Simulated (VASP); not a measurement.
# Elastic tensor for 9 systems

PBEsol, elastic tensor by finite differences, VASP 6.6.1. Geometry: relaxed with this functional. Cutoff, mesh and other numerical settings are chosen for each system.

| System | Space group | k mesh | Bulk modulus (GPa) | Shear modulus (GPa) | Young's modulus (GPa) | Poisson's ratio |
|---|---|---|---|---|---|---|
| C | Fd-3m | 16 × 16 × 16 | 452.7 | 528.9 | 1142.0 | 0.080 |
| MgO | Fm-3m | 16 × 16 × 16 | 162.2 | 128.3 | 304.5 | 0.187 |
| BaTiO₃ | P4mm | 10 × 10 × 10 | 136.5 | 94.3 | 230.0 | 0.219 |
| Si | Fd-3m | 12 × 12 × 12 | 93.8 | 61.7 | 151.7 | 0.230 |
| PbS | Fm-3m | 11 × 11 × 11 | 60.5 | 33.4 | 84.6 | 0.267 |
| Fe | Im-3m | 24 × 24 × 24 | 219.4 | 100.1 | 260.6 | 0.302 |
| Ni | P6_3/mmc | 24 × 24 × 12 | 225.6 | 87.1 | 231.4 | 0.329 |
| Ge | Fd-3m | 12 × 12 × 12 | 67.4 | 48.1 | 116.6 | 0.212 |
| PbTe | Fm-3m | 10 × 10 × 10 | 45.2 | 27.5 | 68.5 | 0.247 |

Over these 9 rows, Young's modulus rises as bulk modulus rises (rank correlation 0.93).

Limits: the cell was relaxed beforehand at a higher cutoff and on a dense mesh; whether these settings would do for relaxing it wasn't tried; noted for BaTiO₃: zone-centre modes are imaginary, so the cell sits on a saddle point and the relaxed-ion values aren't those of a stable crystal.

## Input for MgO (Fm-3m)

INCAR:
```
PREC = Accurate ; ENCUT = 880
EDIFF = 1E-8 ; ISMEAR = 0
SIGMA = 0.02 ; LREAL = F
LASPH = T ; ALGO = Normal
NELM = 120 ; LWAVE = F
LCHARG = F ; GGA = PS
IBRION = 6 ; NFREE = 2
POTIM = 0.015 ; NSW = 1
ISIF = 3 ; KPAR = 2
```

KPOINTS:
```
Automatic mesh
0
Gamma
  16 16 16
  0 0 0
```

POSCAR:
```
MgO
1.0
    0.0000000000      2.1038919994      2.1038919994
    2.1038919994      0.0000000000      2.1038919994
    2.1038919994      2.1038919994      0.0000000000
Mg O
1 1
Direct
    0.0000000000      0.0000000000      0.0000000000
    0.5000000000      0.5000000000      0.5000000000
```

Commands:
```
cat potpaw_PBE.64/Mg/POTCAR potpaw_PBE.64/O/POTCAR > POTCAR
mpirun -np 2 vasp_std > vasp.out
```

Time and hardware: 9 timed runs behind this took 4.1 to 38 min of wall time each (median 16 min), on 2 to 4 MPI ranks of various AMD EPYC and Intel Xeon processors. The hosts were shared, so the times are rough.
